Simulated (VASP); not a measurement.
Set up this calculation in VASP 6.6.1, as the native input.

* Task: single point
* Functional: PBE
* Potentials or basis: VASP PAW PBE potentials, release 64 (Zn)
* Cutoff: 520 eV
* k mesh: 24 × 24 × 24
* Occupations: gaussian, width 0.15 eV
* Spin: no spin polarisation
* Dipole correction: no
* Further INCAR settings: ALGO = Fast; EDIFF = 1e-07; NBANDS = 12

The structure of Zn lies in POSCAR:

```
Zn
1.0
   -2.3063398684      1.6473856203      1.6473856203
    1.6473856203     -2.3063398684      1.6473856203
    1.6473856203      1.6473856203     -2.3063398684
Zn
1
Direct
    0.0000000000      0.0000000000      0.0000000000
```

This isn't the form of Zn at room conditions, which is hcp.

The input as run:

INCAR

```
SYSTEM = Zn
PREC     = Accurate       ! precision mode
ENCUT    = 520            ! plane-wave cutoff, eV
EDIFF    = 1E-7           ! SCF threshold, eV
ISMEAR   = 0              ! smearing method
SIGMA    = 0.15           ! smearing width, eV
LREAL    = .FALSE.        ! projectors in reciprocal space
LASPH    = .TRUE.         ! aspherical terms in the spheres
NELM     = 100            ! most SCF steps
ALGO     = Fast           ! electronic algorithm
ISIF     = 2              ! what is computed and relaxed
LWAVE    = .FALSE.        ! write WAVECAR
LCHARG   = .FALSE.        ! write CHGCAR
GGA      = PE             ! functional
NBANDS   = 12             ! bands
```

KPOINTS

```
regular mesh
0
G
  24 24 24
  0 0 0
```

Potentials or basis: VASP PAW PBE potentials, release 64 (Zn).

The run is started by

```console
$ cat potpaw_PBE.64/Zn/POTCAR > POTCAR
$ mpirun -np 1 vasp_std > vasp.out
```

Results of the run:

* Pressure: 111.2 GPa
* Band gap on the k mesh: none (metal or under the smearing width)

Caveat: the pressure on the cell as given is tens of GPa.

Run time: 110 s on 1 thread of Intel(R) Xeon(R) Platinum 8488C (Sapphire Rapids), on a shared host, peak memory 0.35 GiB.
